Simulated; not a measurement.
## Response of Li$_{2}$Se to small distortions

```
CELL_PARAMETERS angstrom
0.00000 3.00250 3.00250
3.00250 0.00000 3.00250
3.00250 3.00250 0.00000
ATOMIC_POSITIONS crystal
Li 0.25000 0.25000 0.25000
Li 0.75000 0.75000 0.75000
Se 0.00000 0.00000 0.00000
```

Atom numbers follow the list: Li1, Li2, Se3.

The conventional cell has a = 6.005 Å, b = 6.005 Å, c = 6.005 Å, α = 90.00°, β = 90.00°, γ = 90.00°. Li (atom 1) is surrounded by 4 Se at 2.60 Å. Around Se (atom 3) lie 8 Li at 2.60 Å.

The geometry is COD entry 1011373, unchecked; take it as a test cell.

Computed with DFT, LDA, all-electron LAPW, scalar-relativistic.

Numerical set-up: a Γ-centred 9×9×9 k mesh, Fermi–Dirac smearing of 0.03 eV, basis error target 1 meV/atom, no spin polarisation.

The unchanged cell is at -2.58 GPa.

Semilocal functionals give too small gaps.

x, y and z are the Cartesian axes of the cell as listed; fractional coordinates follow a strain, and an engineering shear is twice the off-diagonal strain component.

(1) With this change (equal xy, yz and zx engineering shear strains of -2 %), what becomes of the energy and stress and forces and gap?

(2) With this change (equal xy, yz and zx engineering shear strains of -1 %), what becomes of the energy and stress and gap?

(3) With this change (equal xy, yz and zx engineering shear strains of +1 %), what becomes of the energy and stress and gap?

(4) With this change (equal xy, yz and zx engineering shear strains of +2 %), what becomes of the energy and stress and forces and gap?

Results:

(1) Energy change +2 meV/atom; stress change (xx, yy, zz, yz, xz, xy) 0.05, 0.05, 0.05, 0.58, 0.58, 0.58 GPa, compression positive; change of the force on Li2 (-0.021, -0.021, -0.021) eV/Å; gap on the k mesh 2.89 → 2.84 eV.

(2) Energy change under 1 meV/atom; stress change (xx, yy, zz, yz, xz, xy) 0.01, 0.01, 0.01, 0.28, 0.28, 0.28 GPa, compression positive; gap on the k mesh 2.89 → 2.87 eV.

(3) Energy change under 1 meV/atom; stress change (xx, yy, zz, yz, xz, xy) 0.01, 0.01, 0.01, -0.27, -0.27, -0.27 GPa, compression positive; gap on the k mesh 2.89 → 2.88 eV.

(4) Energy change +2 meV/atom; stress change (xx, yy, zz, yz, xz, xy) 0.05, 0.05, 0.05, -0.52, -0.52, -0.52 GPa, compression positive; change of the force on Li1 (-0.012, -0.012, -0.012) eV/Å; gap on the k mesh 2.89 → 2.86 eV.

Time and hardware: 5 timed runs behind this (inputs of 3 atoms) took 6.8 to 12 s of wall time each (median 7 s), on one thread of Arm Neoverse V2 or Intel Xeon 6975P-C (Granite Rapids). Launch command: `dft run input.yaml --threads 1 --pin off --max-ram 4096MiB --backend cpu --events-out ev --progress --plain --runs-dir out`. The hosts were shared, and the program was a development build.
